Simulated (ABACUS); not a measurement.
The system is Ac.

```
Ac
1.0
     0.00000    2.65550    2.65550
     2.65550    0.00000    2.65550
     2.65550    2.65550    0.00000
Ac
1
Direct
  0.00000 0.00000 0.00000
```

```yaml
Program: ABACUS 3.10.1
Task: single point
Functional: PBE
Potentials_or_basis: PseudoDojo NC SR 0.4.1 PBE standard, unnamed-code NC actinides
Cutoff: 1361 eV
Density_cutoff: 5442 eV
Basis: DZP LCAO (the cutoffs set its grid)
k_mesh: 9 × 9 × 9
Occupations: fermi-dirac, width 0.05 eV
Spin: no spin polarisation
```

On this cell: pressure 7.1 GPa; band gap on the k mesh none (metal or under the smearing width).

The same run follows on a disturbed copy (cell strained at random at fixed volume):

```
Ac
1.0
    -0.04606    2.66445    2.78222
     2.51965   -0.00122    2.73737
     2.53683    2.63678   -0.01839
Ac
1
Direct
  0.98796 0.00686 0.99481
```

Q: What does the disturbed cell give?

A: The energy (extrapolated to zero smearing) moves by +15.5 meV/atom; pressure 7.1 GPa; band gap on the k mesh none (metal or under the smearing width).

Stress tensor (GPa, compression positive):
```
 8.23  0.46  0.82
 0.46  7.36 -0.33
 0.82 -0.33  5.75
```

Caveats: the atomic orbitals were generated for these runs and aren't a published set; spin-orbit coupling is left out, which moves the levels of the heavy elements; the basis of atomic orbitals isn't converged, which shifts pressures, moduli and gaps.

Cost: of two timed runs behind this (PBE single point), the shorter took 2.7 s of wall time and the longer 5.2 s, on 4 MPI ranks of Intel Xeon 6975P-C (Granite Rapids). Launch command: `OMP_NUM_THREADS=1 mpirun -np 4 abacus > log`. The hosts were shared, so the times are rough.
